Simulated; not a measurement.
YN:

```
Y N
1.0
     0.00000    2.64799    2.64799
     2.64799    0.00000    2.64799
     2.64799    2.64799    0.00000
Y N
1 1
Direct
  0.00000 0.00000 0.00000
  0.25000 0.25000 0.25000
```

The cell comes from a database or a generator and needn't be the stable form of this composition.

Base run:

- Program: an electronic-structure code
- Functional: PBE0
- Potentials or basis: built-in PAW
- Cutoff: 420 eV (not typed: the program's choice for these potentials)
- k mesh: 5 × 5 × 5
- Occupations: fermi-dirac, width 0.05 eV
- Spin: no spin polarisation

Its results: band gap on the k mesh 3.92 eV, indirect (least direct gap 4.27 eV); pressure -2.7 GPa.

**Question.** The run is repeated on the same cell with these changes: functional from PBE0 to r2SCAN50; cutoff from 420 eV (not typed: the program's choice for these potentials) to 500 eV (not typed: the program's choice for these potentials). What comes out?

**Answer.** Band gap on the k mesh 5.81 eV, indirect (least direct gap 6.25 eV); pressure -3.8 GPa.

Caveats: the k mesh misses the band edges, so the gap on the mesh is wider than the one along the path; the PAW data sets come from PBE, with cores solved anew for the run's functional, which leaves a small shift of forces and pressure; the thresholds are loose for stress.

Wall-clock times with 2 atoms in the input: r2SCAN50 band structure, 29 s; PBE0 band structure, 49 s. They ran on one NVIDIA H100 GPU, with 2 threads of AMD EPYC 7R13 (Zen 3). Each time covers all that its run computed. The hosts were shared with other jobs. The program was a development build.
